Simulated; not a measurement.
The calculation used an electronic-structure code, DFT PBE, scalar-relativistic, plane waves, PAW. Cutoff 420 eV, Γ-centred meshes of about 0.25 Å⁻¹ or finer for metals and 0.3 Å⁻¹ for insulators (2π included), Gaussian smearing. No spin polarisation.

Relaxed forms of ZnIn₂Te₄:

Cell 1.

```cif
data_structure
_symmetry_space_group_name_H-M 'I-4'
_symmetry_Int_Tables_number 82
_cell_length_a 6.2513
_cell_length_b 6.2513
_cell_length_c 12.6047
_cell_angle_alpha 90.000
_cell_angle_beta 90.000
_cell_angle_gamma 90.000
_cell_volume 492.58
loop_
_atom_site_label
_atom_site_type_symbol
_atom_site_symmetry_multiplicity
_atom_site_Wyckoff_symbol
_atom_site_fract_x
_atom_site_fract_y
_atom_site_fract_z
_atom_site_occupancy
Zn1 Zn 2 a 0.00000 0.00000 0.00000 1
In1 In 2 b 0.50000 0.50000 0.00000 1
In2 In 2 c 0.00000 0.50000 0.25000 1
Te1 Te 8 g 0.26389 0.21461 0.13166 1
```

Cell 2.

```cif
data_structure
_symmetry_space_group_name_H-M 'R-3m:H'
_symmetry_Int_Tables_number 166
_cell_length_a 4.2691
_cell_length_b 4.2691
_cell_length_c 39.2094
_cell_angle_alpha 90.000
_cell_angle_beta 90.000
_cell_angle_gamma 120.000
_cell_volume 618.86
loop_
_atom_site_label
_atom_site_type_symbol
_atom_site_symmetry_multiplicity
_atom_site_Wyckoff_symbol
_atom_site_fract_x
_atom_site_fract_y
_atom_site_fract_z
_atom_site_occupancy
Zn1 Zn 3 a 0.00000 0.00000 0.00000 1
In1 In 6 c 0.66667 0.33333 0.90872 1
Te1 Te 6 c 0.00000 0.00000 0.86906 1
Te2 Te 6 c 0.00000 0.00000 0.70659 1
```

Question: Order them by Kohn–Sham gap, widest first, and say which is lowest in energy.

Answer: Gaps on the mesh: 0.85 eV for cell 1, none for cell 2. Lowest in energy is cell 1; cell 2 lies 162 meV/atom higher. The lowest form also has the widest gap. Counting Te atoms around In and Zn (those within 1.25 times the shortest such distance or 1.15 times the sum of covalent radii; a plus sign parts nearer from farther groups): cell 1 (I-4, 35.2 Å³/atom) has Zn 4, In 4; cell 2 (R-3m, 29.5 Å³/atom) has Zn 6, In 3+3.

Gaps are read on each cell's k mesh and can be smaller between its points; Kohn–Sham gaps at this level usually fall short of measured ones, and a small gap can close altogether. No dispersion correction is applied, so the spacing and binding between layers, chains or molecules are poorly described (R-3m), and this can change margins and order among such cells. These runs have no spin–orbit coupling, which can matter for Te. Cells relaxed within their symmetry can be saddle points. Some types were kept out of the candidates beforehand, so the set may lack a known form.

Run times: of two of the runs behind this (PBE cell relaxation; inputs of 7 atoms), the shorter took 93 s of wall time and the longer 11 min, on one thread of Intel Xeon 6975P-C (Granite Rapids). Launch command: `dft run input.yaml --threads 1 --pin off --max-ram 2560MiB --backend cpu --events-out ev --progress --plain --runs-dir out`. The hosts were shared with other jobs. The program was a development build.
